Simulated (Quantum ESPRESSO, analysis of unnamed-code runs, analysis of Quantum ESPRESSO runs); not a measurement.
**Reproducing a measured local vibrational mode: Be on a Cd site in CdTe (Quantum ESPRESSO)**

How near does this set-up come to the measured local vibrational mode? Subject: Be on a Cd site in CdTe. Set-up: LDA, GBRV 1.5 LDA, 32-site cell, LDA lattice, k: 2x2x2 shifted. The model is a cell of 32 host atoms with 1 Cd taken out and 1 Be put in. The frequencies come from force constants among the defect atom and its neighbours, with the masses of the isotopes named. A local or semilocal functional is the cheapest first rung.

Measured beforehand: Threefold local mode of Be: 390 cm⁻¹ at 300 K, by near-resonant Raman scattering (“Vibrational and mechanical properties of the highly mismatched (Cd,Be)Te semiconductor alloy : Experiment and ab initio calculations”, 2023, arxiv:2303.01780). The calculation is set beside it at the end.

Program: Quantum ESPRESSO 7.5. Level of theory: Quantum ESPRESSO plane-wave DFT, LDA, GBRV 1.5 LDA potentials; relaxation of all atoms of a defect supercell. Results are calculated unless marked as measured.

## 1. The structure

The cell holds 32 atoms: 15 Cd, 1 Be and 16 Te. Its edges and angles: a = 11.125 Å, b = 11.125 Å, c = 11.125 Å, α = 109.5°, β = 109.5°, γ = 109.5°. It derives from CdTe (space group F-43m). Nearest the centre at fractional (0.250, 0.500, 0.250): Be7 at 0.00 Å, Te23 at 2.78 Å, Te28 at 2.78 Å, Te19 at 2.78 Å, Te22 at 2.78 Å, Cd1 at 4.54 Å, Cd3 at 4.54 Å, Cd2 at 4.54 Å.

The host's primitive cell comes from a first run (Quantum ESPRESSO plane-wave DFT, LDA, GBRV 1.5 LDA potentials; relaxation of cell and atoms of a defect-free cell): vectors of 4.542, 4.542 and 4.542 Å. That is 33.12 Å³ an atom, 2.6 % under the diffraction cell's volume. The supercell is built on it.

## 2. Relaxation, charge 0

Every later number rests on the structure around the defect, so the atoms are relaxed at the host's lattice first.

Contents of pw.in:

```
&CONTROL
  calculation = 'relax'
  prefix = 'pwscf'
  outdir = './tmp'
  pseudo_dir = './pseudo'
  tprnfor = .true.
  disk_io = 'low'
  nstep = 70
  forc_conv_thr = 0.00039
  etot_conv_thr = 0.0001
/
&SYSTEM
  ibrav = 0
  nat = 32
  ntyp = 3
  ecutwfc = 45
  ecutrho = 360
  nbnd = 144
  occupations = 'smearing'
  smearing = 'fd'
  degauss = 0.00073499
/
&ELECTRONS
  conv_thr = 3d-08
  electron_maxstep = 100
  mixing_beta = 0.5
/
&IONS
  ion_dynamics = 'bfgs'
/
ATOMIC_SPECIES
Cd   112.4140 cd_lda_v1.uspp.F.UPF
Be     9.0122 be_lda_v1.4.uspp.F.UPF
Te   127.6000 te_lda_v1.uspp.F.UPF
CELL_PARAMETERS angstrom
  -6.4228462395    6.4228462395   -6.4228462395
   6.4228462395    6.4228462395    6.4228462395
   6.4228462395   -6.4228462395   -6.4228462395
ATOMIC_POSITIONS crystal
Cd     0.0000000000    0.0000000000    0.0000000000
Cd     0.0000000000    0.2500000000    0.7500000000
Cd     0.0000000000    0.5000000000    0.5000000000
Cd     0.0000000000    0.7500000000    0.2500000000
Cd     0.2500000000    0.0000000000    0.7500000000
Cd     0.2500000000    0.2500000000    0.5000000000
Be     0.2500000000    0.5000000000    0.2500000000
Cd     0.2500000000    0.7500000000    0.0000000000
Cd     0.5000000000    0.0000000000    0.5000000000
Cd     0.5000000000    0.2500000000    0.2500000000
Cd     0.5000000000    0.5000000000    0.0000000000
Cd     0.5000000000    0.7500000000    0.7500000000
Cd     0.7500000000    0.0000000000    0.2500000000
Cd     0.7500000000    0.2500000000    0.0000000000
Cd     0.7500000000    0.5000000000    0.7500000000
Cd     0.7500000000    0.7500000000    0.5000000000
Te     0.0000000000    0.0000000000    0.7500000000
Te     0.0000000000    0.2500000000    0.5000000000
Te     0.0000000000    0.5000000000    0.2500000000
Te     0.0000000000    0.7500000000    0.0000000000
Te     0.2500000000    0.0000000000    0.5000000000
Te     0.2500000000    0.2500000000    0.2500000000
Te     0.2500000000    0.5000000000    0.0000000000
Te     0.2500000000    0.7500000000    0.7500000000
Te     0.5000000000    0.0000000000    0.2500000000
Te     0.5000000000    0.2500000000    0.0000000000
Te     0.5000000000    0.5000000000    0.7500000000
Te     0.5000000000    0.7500000000    0.5000000000
Te     0.7500000000    0.0000000000    0.0000000000
Te     0.7500000000    0.2500000000    0.7500000000
Te     0.7500000000    0.5000000000    0.5000000000
Te     0.7500000000    0.7500000000    0.2500000000
K_POINTS automatic
2 2 2 1 1 1
```

The run is started by

```bash
$ OMP_NUM_THREADS=1 mpirun -n 4 pw.x -nk 2 -in pw.in > pw.out
```

Output:

```text
This program is part of the open-source Quantum ESPRESSO suite
     for quantum simulation of materials; please cite
         "P. Giannozzi et al., J. Phys.:Condens. Matter 21 395502 (2009);
         "P. Giannozzi et al., J. Phys.:Condens. Matter 29 465901 (2017);
         "P. Giannozzi et al., J. Chem. Phys. 152 154105 (2020);
          URL
     in publications or presentations arising from this work. More details at

     Message from routine setup:
     using ibrav=0 with symmetry is DISCOURAGED, use correct ibrav instead

     K-points division:     npool     =       2
     Subspace diagonalization in iterative solution of the eigenvalue problem:
     a serial algorithm will be used

     --------------------
     sticks:   dense  smooth     PW     G-vecs:    dense   smooth      PW
     Min        5971    2973    799               412518   145691   20131
     Max        5972    2974    800               412519   145692   20132
     Sum       11943    5947   1599               825037   291383   40263

     Using Slab Decomposition

     bravais-lattice index     =            0
     lattice parameter (alat)  =      21.0226  a.u.
     unit-cell volume          =    7152.1921 (a.u.)^3
     number of atoms/cell      =           32
     number of atomic types    =            3
     number of electrons       =       280.00
     number of Kohn-Sham states=          144
     kinetic-energy cutoff     =      45.0000  Ry
     charge density cutoff     =     360.0000  Ry
     scf convergence threshold =      3.0E-08
     mixing beta               =       0.5000
     number of iterations used =            8  plain     mixing
     energy convergence thresh.=      1.0E-04
     force convergence thresh. =      3.9E-04
     Exchange-correlation= SLA  PZ   NOGX NOGC
                           (   1   1   0   0   0   0   0)
     nstep                     =           70

     celldm(1)=  21.022629  celldm(2)=   0.000000  celldm(3)=   0.000000
     celldm(4)=   0.000000  celldm(5)=   0.000000  celldm(6)=   0.000000

     crystal axes: (cart. coord. in units of alat)
               a(1) = (  -0.577350   0.577350  -0.577350 )
               a(2) = (   0.577350   0.577350   0.577350 )
               a(3) = (   0.577350  -0.577350  -0.577350 )

     reciprocal axes: (cart. coord. in units 2 pi/alat)
               b(1) = (  0.000000  0.866025 -0.866025 )
               b(2) = (  0.866025  0.866025 -0.000000 )
               b(3) = (  0.866025  0.000000 -0.866025 )

     PseudoPot. # 1 for Cd read from file:
     cd_lda_v1.uspp.F.UPF
     Pseudo is Ultrasoft + core correction, Zval = 12.0
     Generated by new atomic code, or converted to UPF format
     Using radial grid of  889 points,  6 beta functions with:
                l(1) =   0
                l(2) =   0
                l(3) =   1
                l(4) =   1
                l(5) =   2
                l(6) =   2
     Q(r) pseudized with  6 coefficients,  rinner =    1.000   1.000   1.000
                                                       1.000   1.000

     PseudoPot. # 2 for Be read from file:
     be_lda_v1.4.uspp.F.UPF
     Pseudo is Ultrasoft, Zval =  4.0
     Generated by new atomic code, or converted to UPF format
     Using radial grid of  769 points,  6 beta functions with:
                l(1) =   0
                l(2) =   0
                l(3) =   0
                l(4) =   1
                l(5) =   1
                l(6) =   2
     Q(r) pseudized with 10 coefficients,  rinner =    1.000   1.000   1.000
                                                       1.000   1.000

     PseudoPot. # 3 for Te read from file:
     te_lda_v1.uspp.F.UPF
     Pseudo is Ultrasoft + core correction, Zval =  6.0
     Generated by new atomic code, or converted to UPF format
     Using radial grid of  891 points,  5 beta functions with:
                l(1) =   0
                l(2) =   0
                l(3) =   1
                l(4) =   1
                l(5) =   2
     Q(r) pseudized with  6 coefficients,  rinner =    1.800   1.800   1.800
                                                       1.800   1.800

     atomic species   valence    mass     pseudopotential
     Cd               12.00   112.41400     Cd( 1.00)
     Be                4.00     9.01220     Be( 1.00)
     Te                6.00   127.60000     Te( 1.00)

     24 Sym. Ops. (no inversion) found (22 have fractional translation)

   Cartesian axes

     site n.     atom                  positions (alat units)
         1        Cd     tau(   1) = (   0.0000000   0.0000000   0.0000000  )
         2        Cd     tau(   2) = (   0.5773503  -0.2886751  -0.2886751  )
         3        Cd     tau(   3) = (   0.5773503   0.0000000   0.0000000  )
         4        Cd     tau(   4) = (   0.5773503   0.2886751   0.2886751  )
         5        Cd     tau(   5) = (   0.2886751  -0.2886751  -0.5773503  )
         6        Cd     tau(   6) = (   0.2886751   0.0000000  -0.2886751  )
         7        Be     tau(   7) = (   0.2886751   0.2886751   0.0000000  )
         8        Cd     tau(   8) = (   0.2886751   0.5773503   0.2886751  )
         9        Cd     tau(   9) = (   0.0000000   0.0000000  -0.5773503  )
        10        Cd     tau(  10) = (   0.0000000   0.2886751  -0.2886751  )
        11        Cd     tau(  11) = (   0.0000000   0.5773503   0.0000000  )
        12        Cd     tau(  12) = (   0.5773503   0.2886751  -0.2886751  )
        13        Cd     tau(  13) = (  -0.2886751   0.2886751  -0.5773503  )
        14        Cd     tau(  14) = (  -0.2886751   0.5773503  -0.2886751  )
        15        Cd     tau(  15) = (   0.2886751   0.2886751  -0.5773503  )
        16        Cd     tau(  16) = (   0.2886751   0.5773503  -0.2886751  )
        17        Te     tau(  17) = (   0.4330127  -0.4330127  -0.4330127  )
        18        Te     tau(  18) = (   0.4330127  -0.1443376  -0.1443376  )
        19        Te     tau(  19) = (   0.4330127   0.1443376   0.1443376  )
        20        Te     tau(  20) = (   0.4330127   0.4330127   0.4330127  )
        21        Te     tau(  21) = (   0.1443376  -0.1443376  -0.4330127  )
        22        Te     tau(  22) = (   0.1443376   0.1443376  -0.1443376  )
        23        Te     tau(  23) = (   0.1443376   0.4330127   0.1443376  )
        24        Te     tau(  24) = (   0.7216878   0.1443376  -0.1443376  )
        25        Te     tau(  25) = (  -0.1443376   0.1443376  -0.4330127  )
        26        Te     tau(  26) = (  -0.1443376   0.4330127  -0.1443376  )
        27        Te     tau(  27) = (   0.4330127   0.1443376  -0.4330127  )
[...]
atom   10 type  1   force =     0.00020387    0.00008502    0.00020387
     atom   11 type  1   force =     0.00020387   -0.00020387   -0.00008502
     atom   12 type  1   force =    -0.00020387   -0.00008502    0.00020387
     atom   13 type  1   force =    -0.00000000   -0.00000000    0.00000000
     atom   14 type  1   force =    -0.00008502    0.00020387   -0.00020387
     atom   15 type  1   force =     0.00000000    0.00000000   -0.00000000
     atom   16 type  1   force =    -0.00008502   -0.00020387    0.00020387
[...]
Total force =     0.003600     Total SCF correction =     0.000047
     Energy error            =      6.6E-05 Ry
     Gradient error          =      7.3E-04 Ry/Bohr

     number of scf cycles    =  18
     number of bfgs steps    =  17

     energy             old  =   -2171.2580485926 Ry
     energy             new  =   -2171.2581150202 Ry

     CASE: energy            _new < energy            _old

     new trust radius        =       0.0049673009 bohr
     new conv_thr            =       0.0000000003 Ry

ATOMIC_POSITIONS (crystal)
Cd               0.0047835178        0.0099284545        0.0047835178
Cd               0.0047835178        0.2547835178        0.7599284545
Cd               0.0051449366        0.5000000000        0.4952164822
Cd               0.0051449366        0.7452164822        0.2500000000
Cd               0.2500000000        0.0000000000        0.7500000000
Cd               0.2500000000        0.2551449366        0.4952164822
Be               0.2500000000        0.5000000000        0.2500000000
Cd               0.2500000000        0.7452164822        0.0051449366
Cd               0.4948550634       -0.0099284545        0.4948550634
Cd               0.4952164822        0.2551449366        0.2500000000
Cd               0.4952164822        0.5000000000        0.0051449366
Cd               0.4948550634        0.7448550634        0.7400715455
Cd               0.7500000000        0.0000000000        0.2500000000
Cd               0.7599284545        0.2547835178        0.0047835178
Cd               0.7500000000        0.5000000000        0.7500000000
Cd               0.7400715455        0.7448550634        0.4948550634
[...]
NEW-OLD atomic charge density approx. for the potential

     negative rho (up, down):  3.070E-01 0.000E+00

     Self-consistent Calculation

     iteration #  1     ecut=    45.00 Ry     beta= 0.50
     Davidson diagonalization with overlap
     ethr =  1.00E-06,  avg # of iterations =  4.0

     Threshold (ethr) on eigenvalues was too large:
     Diagonalizing with lowered threshold

     Davidson diagonalization with overlap
     ethr =  2.64E-08,  avg # of iterations =  6.0

     negative rho (up, down):  3.070E-01 0.000E+00

     total energy              =   -2171.25814869 Ry
     estimated scf accuracy    <       0.00000556 Ry

     iteration #  2     ecut=    45.00 Ry     beta= 0.50
     Davidson diagonalization with overlap
     ethr =  1.98E-09,  avg # of iterations =  5.5

     negative rho (up, down):  3.070E-01 0.000E+00

     total energy              =   -2171.25814999 Ry
     estimated scf accuracy    <       0.00000248 Ry

     iteration #  3     ecut=    45.00 Ry     beta= 0.50
     Davidson diagonalization with overlap
     ethr =  8.86E-10,  avg # of iterations =  3.0

     negative rho (up, down):  3.070E-01 0.000E+00

     total energy              =   -2171.25815041 Ry
     estimated scf accuracy    <       0.00000034 Ry

     iteration #  4     ecut=    45.00 Ry     beta= 0.50
     Davidson diagonalization with overlap
     ethr =  1.22E-10,  avg # of iterations =  4.0

     negative rho (up, down):  3.070E-01 0.000E+00

     total energy              =   -2171.25815048 Ry
     estimated scf accuracy    <       0.00000007 Ry

     iteration #  5     ecut=    45.00 Ry     beta= 0.50
     Davidson diagonalization with overlap
     ethr =  2.34E-11,  avg # of iterations =  4.0

     negative rho (up, down):  3.070E-01 0.000E+00

     total energy              =   -2171.25815049 Ry
     estimated scf accuracy    <       0.00000001 Ry

     iteration #  6     ecut=    45.00 Ry     beta= 0.50
     Davidson diagonalization with overlap
     ethr =  4.13E-12,  avg # of iterations =  4.5

     negative rho (up, down):  3.070E-01 0.000E+00

     total energy              =   -2171.25815050 Ry
     estimated scf accuracy    <          1.9E-09 Ry

     iteration #  7     ecut=    45.00 Ry     beta= 0.50
     Davidson diagonalization with overlap
     ethr =  6.75E-13,  avg # of iterations =  5.5

     negative rho (up, down):  3.070E-01 0.000E+00

     End of self-consistent calculation

          k = 0.4330 0.4330-0.4330 ( 36444 PWs)   bands (ev):

[...]
k = 0.0000 0.4330 0.0000 ( 36478 PWs)   bands (ev):

[...]
-2.9841  -2.8600  -2.8263  -2.8263  -2.7958  -2.7629  -2.6512  -2.6428
    -2.6428  -2.5794  -2.5511  -2.5511   0.4215   0.5697   0.5820   0.5820
     0.5857   0.6546   0.7017   0.7616   0.7616   0.7617   0.9776   1.6402
     1.6402   1.7202   1.7957   2.1799   2.2603   2.2603   2.3275   2.6244
     2.7391   2.7445   2.7445   3.1108   3.1264   3.1264   3.2648   3.3153
     3.3153   3.3905   3.3918   3.3918   3.3957   3.4431   3.4519   3.4519
     3.4896   3.6071   3.9863   3.9863   3.9995   4.0233   4.1374   4.1374
     4.1628   4.2070   4.5357   4.5357   6.8553   7.0981   7.2982   7.2995

     the Fermi energy is     5.8125 ev

!    total energy              =   -2171.25815050 Ry
     estimated scf accuracy    <          1.3E-10 Ry
     smearing contrib. (-TS)   =       0.00000000 Ry
     internal energy E=F+TS    =   -2171.25815050 Ry

     The total energy is F=E-TS. E is the sum of the following terms:
     one-electron contribution =    -714.95265813 Ry
     hartree contribution      =     542.81387459 Ry
     xc contribution           =    -819.95400815 Ry
     ewald contribution        =   -1179.16535881 Ry

     convergence has been achieved in   7 iterations

     negative rho (up, down):  3.070E-01 0.000E+00

     Forces acting on atoms (cartesian axes, Ry/au):

[...]
atom   25 type  3   force =    -0.00016906   -0.00013076   -0.00016906
     atom   26 type  3   force =     0.00013076   -0.00016906    0.00016906
     atom   27 type  3   force =    -0.00016906    0.00016906    0.00013076
     atom   28 type  3   force =     0.00037798    0.00037798   -0.00037798
     atom   29 type  3   force =     0.00016906    0.00013076   -0.00016906
     atom   30 type  3   force =     0.00016906    0.00016906   -0.00013076
     atom   31 type  3   force =     0.00016906   -0.00016906    0.00013076
     atom   32 type  3   force =     0.00016906   -0.00013076    0.00016906

     Total force =     0.001788     Total SCF correction =     0.000034
     Energy error            =      3.5E-05 Ry
     Gradient error          =      3.8E-04 Ry/Bohr

     bfgs converged in  19 scf cycles and  18 bfgs steps
     (criteria: energy <  1.0E-04 Ry, force <  3.9E-04 Ry/Bohr)

     End of BFGS Geometry Optimization

     Final energy             =   -2171.2581504968 Ry

     File ./tmp/pwscf.bfgs deleted, as requested
Begin final coordinates

ATOMIC_POSITIONS (crystal)
[...]
Te               0.4990901068        0.0036501694        0.2500000000
Te               0.5045600626        0.2509098932        0.0009098932
Te               0.4990901068        0.5000000000        0.7536501694
Te               0.4728901166        0.7228901166        0.4728901166
Te               0.7463498306       -0.0036501694       -0.0045600626
Te               0.7463498306        0.2454399374        0.7463498306
Te               0.7536501694        0.5000000000        0.4990901068
Te               0.7536501694        0.7490901068        0.2500000000
End final coordinates

=------------------------------------------------------------------------------=
   JOB DONE.
=------------------------------------------------------------------------------=
```

It took 63 min on 4 MPI ranks of Arm Neoverse V1, shared host; peak memory 4.2 GiB.

The steps of the relaxation:

```csv
step,energy less that of the first step (eV)
0,0.0000
1,-0.1203
2,-0.2417
3,-0.4026
4,-0.5928
5,-0.7461
6,-0.7691
7,-0.7924
8,-0.8221
9,-0.8445
10,-0.8456
11,-0.8470
12,-0.8486
13,-0.8505
14,-0.8522
15,-0.8534
16,-0.8543
17,-0.8553
18,-0.8557
```

The atoms that moved most (Å):

```csv
atom,dx,dy,dz,length
Te22,0.174,0.174,0.174,0.302
Te19,-0.174,0.174,-0.174,0.302
Te23,0.174,-0.174,-0.174,0.302
Te28,-0.174,-0.174,0.174,0.302
Cd4,-0.064,0.002,-0.064,0.090
Cd8,0.002,-0.064,-0.064,0.090
Cd3,-0.064,0.064,-0.002,0.090
Cd11,0.064,-0.064,-0.002,0.090
```

The relaxed structure:

```
CELL_PARAMETERS angstrom
-6.42285 6.42285 -6.42285
6.42285 6.42285 6.42285
6.42285 -6.42285 -6.42285
ATOMIC_POSITIONS crystal
Cd 0.00478 0.00993 0.00478
Cd 0.00478 0.25478 0.75993
Cd 0.00514 0.50000 0.49522
Cd 0.00514 0.74522 0.25000
Cd 0.25000 0.00000 0.75000
Cd 0.25000 0.25514 0.49522
Be 0.25000 0.50000 0.25000
Cd 0.25000 0.74522 0.00514
Cd 0.49486 0.99007 0.49486
Cd 0.49522 0.25514 0.25000
Cd 0.49522 0.50000 0.00514
Cd 0.49486 0.74486 0.74007
Cd 0.75000 0.00000 0.25000
Cd 0.75993 0.25478 0.00478
Cd 0.75000 0.50000 0.75000
Cd 0.74007 0.74486 0.49486
Te 0.99544 0.99635 0.74635
Te 0.00091 0.25091 0.50456
Te 0.02711 0.50000 0.25000
Te 0.00091 0.75456 0.00091
Te 0.25000 0.00365 0.49909
Te 0.25000 0.27711 0.25000
Te 0.25000 0.50000 0.02711
Te 0.25000 0.74909 0.75365
Te 0.49909 0.00365 0.25000
Te 0.50456 0.25091 0.00091
Te 0.49909 0.50000 0.75365
Te 0.47289 0.72289 0.47289
Te 0.74635 0.99635 0.99544
Te 0.74635 0.24544 0.74635
Te 0.75365 0.50000 0.49909
Te 0.75365 0.74909 0.25000
```

Neighbours of Be7 at the end:

```
atom  distance (Å)
Te19         2.480
Te23         2.480
Te22         2.480
Te28         2.480
 Cd4         4.451
 Cd8         4.451
 Cd3         4.451
 Cd6         4.451
Cd10         4.451
Cd11         4.451
 Cd2         4.451
 Cd1         4.451
Cd14         4.451
Cd12         4.451
 Cd9         4.451
Cd16         4.451
```

First to last step the energy falls by 0.856 eV; the largest move, 0.30 Å, is that of Te22 and 3 other atoms alike.

[end of part 1 of 2]

[Logs are printed without paths, hosts, clocks, repeated set-up lines and the standing remarks that a program may print on its own settings, such as how far it seeks lower states.]

[Hosts, paths, dates, database ids (printed as entryN), source tags and the programs' standing remarks are cut or masked in the printed files.]

[For some hosts the program warned that the k-mesh of the response run may be too coarse for force constants and the static dielectric constant; such warnings are not shown here.]
